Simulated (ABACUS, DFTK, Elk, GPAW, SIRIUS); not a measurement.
**The bulk modulus of Cu**

Symmetry: Fm-3m, No. 225, cubic system. The conventional cell has a = 3.615 Å, b = 3.615 Å, c = 3.615 Å, α = 90.00°, β = 90.00°, γ = 90.00°. Cu (site symmetry m-3m) has 12 Cu at 2.56 Å as nearest neighbours.

| rung | level | program and potentials | cutoff (eV) | k mesh | smearing | core time | chip | bulk modulus (GPa) | notes |
| --- | --- | --- | --- | --- | --- | --- | --- | --- | --- |
| GGA + dispersion | BLYP+D3(BJ) | GPAW, PAW data sets generated for this functional | 600 | 13 × 13 × 13 | fermi-dirac 0.05 | 62 s | Arm Neoverse V1 | 173.6 | this data set often lies off other programs |
| GGA | PBEsol | ABACUS, PseudoDojo NC SR 0.4.1 PBEsol standard, plane waves | 1252 | 13 × 13 × 13 | fermi-dirac 0.05 | - | Intel Xeon 6975P-C Granite Rapids | 171.7 | - |
| GGA | PBEsol | DFTK, SG15 1.2 (PBE) | 1225 | 9 × 9 × 9 | fermi-dirac 0.05 | - | AMD EPYC 9R45 Zen 5 | 169.8 | potentials made for PBE |
| GGA | PBEsol | SIRIUS, all-electron FP-LAPW, apw+lo standard | - | 13 × 13 × 13 | fermi-dirac 0.05 | - | Intel Xeon Platinum 8259CL Skylake/Cascade Lake | 173.8 | - |
| GGA | PBEsol | Elk, all-electron APW+lo, large basis | - | 13 × 13 × 13 | fermi-dirac 0.05 | - | Arm Neoverse V1 | 168.7 | - |
| GGA | PBE | Elk, all-electron APW+lo, large basis | - | 13 × 13 × 13 | fermi-dirac 0.05 | - | Arm Neoverse V1 | 142.0 | - |

Times are single runs on shared hosts, so they are rough; meshes, cutoffs and the tasks' sizes weigh on the time. Task: equation of state. All rows: no spin polarisation. Smearing widths are in eV. The cell comes from a database and isn't always the measured one. For a metal such meshes aren't converged. Meshes differ between rows, which moves values too. Meshes are those of the run's cell of 1 atom unless a note names another. Runs on faulty files, with rough fits or with known faults for this quantity aren't shown. No row holds spin-orbit coupling.

By rung: GGA + dispersion 173.6; GGA 142.0 to 173.8 (GPa).
